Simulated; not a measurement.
KIO3:

```
CELL_PARAMETERS angstrom
3.16980 1.83008 2.64140
-3.16980 1.83008 2.64140
0.00000 -3.66017 2.64140
ATOMIC_POSITIONS crystal
I 0.50000 0.50000 0.50000
K 0.00930 0.00930 0.00930
O 0.10720 0.54420 0.54420
O 0.54420 0.54420 0.10720
O 0.54420 0.10720 0.54420
```

* Program: an electronic-structure code
* Task: single point
* Functional: PBE
* Potentials or basis: built-in PAW
* Cutoff: 420 eV (not typed: the program's choice for these potentials)
* k mesh: 6 × 6 × 6
* Occupations: fermi-dirac, width 0.05 eV
* Spin: no spin polarisation

On this cell: pressure 5.8 GPa; largest force 2.678 eV/Å; band gap on the k mesh 3.02 eV, direct.

The same run follows on a disturbed copy (atoms moved at random, drawn with an rms of 0.05 Å):

```
CELL_PARAMETERS angstrom
3.16980 1.83008 2.64140
-3.16980 1.83008 2.64140
0.00000 -3.66017 2.64140
ATOMIC_POSITIONS crystal
I 0.50340 0.49835 0.49606
K 0.01183 0.00680 0.01477
O 0.09782 0.54350 0.54992
O 0.54838 0.53555 0.10366
O 0.55099 0.11374 0.53699
```

**Question.** What does the disturbed cell give?

**Answer.** The energy moves by +10.9 meV/atom; pressure 5.4 GPa; largest force 3.415 eV/Å; band gap on the k mesh 2.87 eV, direct.

Forces on the atoms (eV/Å):
```
I   -2.158 -0.335  2.625
K   -0.008  0.033 -0.106
O    0.113  0.150 -0.159
O   -0.135  1.496 -0.914
O    2.188 -1.345 -1.445
```

Stress tensor (GPa, compression positive):
```
 5.35 -3.53 -2.98
-3.53  6.30 -0.46
-2.98 -0.46  4.59
```

Caveats: spin-orbit coupling is left out, which moves the levels of the heavy elements; forces of over 1 eV/Å show positions far from the minimum, so gaps and moduli don't describe the material at rest (some runs).

A k mesh can miss the band edges.

Time and hardware: of two timed runs behind this (PBE single point; inputs of 5 atoms), the shorter needed 7.5 s of wall time and the longer 28 s, on 2 threads of Intel Xeon at 2.7 GHz. Launch command: `dft run input.yaml --threads 2 --pin off --max-ram 5120MiB --backend cpu --events-out ev --progress --plain --runs-dir out`. The hosts were shared, and the program was a development build.
